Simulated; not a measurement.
# Sn2Pt (Fm-3m): equation of state

How stiff is Sn2Pt in PBEsol, and what volume does it want? The cell is scaled to several volumes.

Program: an electronic-structure code. These are calculated values, not measurements. Logs are shortened: lines on timing, memory, paths and dates and some standing lists are left out, and cuts for length are marked.

## 1. Starting point

The structure is cubic, space group Fm-3m (No. 225). Conventional cell: a = 6.425 Å, b = 6.425 Å, c = 6.425 Å, α = 90.00°, β = 90.00°, γ = 90.00°. Pt (site symmetry m-3m) is surrounded by 8 Sn at 2.78 Å. Sn (site symmetry -43m) is surrounded by 4 Pt at 2.78 Å.

## 2. Equation of state, PBEsol

Potentials or basis: all-electron LAPW, scalar-relativistic.

No new run: the results of the series are fitted here.

What came out:

| Quantity | Value |
| --- | --- |
| Equilibrium volume | 22.43 Å³/atom |
| Bulk modulus | 110 GPa |
| Pressure derivative of the bulk modulus | 4.9 |

Energy against volume, from the lowest point:
```tsv
volume (Å³/atom)	energy (meV/atom)
20.776	48.55
21.218	24.96
21.660	9.56
22.102	1.51
22.544	0.00
22.986	4.31
23.428	13.77
```

The run has no spin-orbit coupling, so splittings on Pt are missing. Zero-point motion and thermal expansion aren't in these numbers.

Time and hardware: the PBEsol equation of state behind this (3 atoms in its input) took 52 s of wall time on 2 threads of Arm Neoverse V2. The host was shared, and the program was a development build.
